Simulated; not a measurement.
# Al2O3: the gap against volume

Al2O3, R3m, a = 3.003 Å, c = 17.340 Å. This isn't the usual stable structure of the compound. The program: r2SCAN, PAW, 500 eV, Γ-centred 12×12×12 mesh on 5 atoms, Gaussian smearing 0.02 eV; no spin polarisation. Shape and atoms are relaxed at each volume; x = ln(V/V0) with V0 = 9.027 Å³/atom. The gap is read at the mesh points alone.

| x | gap y (eV) |
| --- | --- |
| -0.1278 | ? |
| -0.0943 | 5.920 |
| -0.0619 | 5.622 |
| -0.0305 | 5.338 |
| 0.0000 | 5.065 |
| 0.0296 | 4.803 |
| 0.0583 | 4.553 |

Question: Fit a straight line to the other rows, give the volume deformation potential of the gap and its pressure coefficient, and predict the missing gap. B0 = 232.6 GPa.

Answer: Means x = -0.01647, y = 5.2168; Σ(Δx)² = 0.01630, ΣΔxΔy = -0.1460; the slope is their ratio. y = 5.0693 − 8.9578 x. The slope is the deformation potential a = dE_g/d ln V = -8.96 eV, and dE_g/dP = −a/B0 = 38.5 meV/GPa. At x = -0.1278 the fit asked for gives 6.214 eV. The run gave 6.230 eV, so the fit is 0.016 eV too low, 0.95 % of the span of the series, against an rms of 0.004 eV on the fitted rows. The row lies outside the fitted range. With a term in x² added, a fit to the same known rows predicts 6.232 eV, so most of the miss is curvature that the known rows already hold.

Semilocal functionals give gaps under the measured ones; changes of the gap mostly carry over better.

1 further run of this set didn't finish or converge.

Wall time of the runs with 5 atoms in the input, where recorded: r2SCAN fixed-volume relaxation (6 runs), 97 s to 3.3 min each; r2SCAN cell relaxation, 4.1 min. They ran on one thread of Arm Neoverse V2 or Intel Xeon at 2.7 GHz. Launch command: `dft run input.yaml --threads 1 --pin off --max-ram 2560MiB --backend cpu --events-out ev --progress --plain --runs-dir out`. This isn't a like-for-like benchmark. The hosts were shared, and the program was a development build.
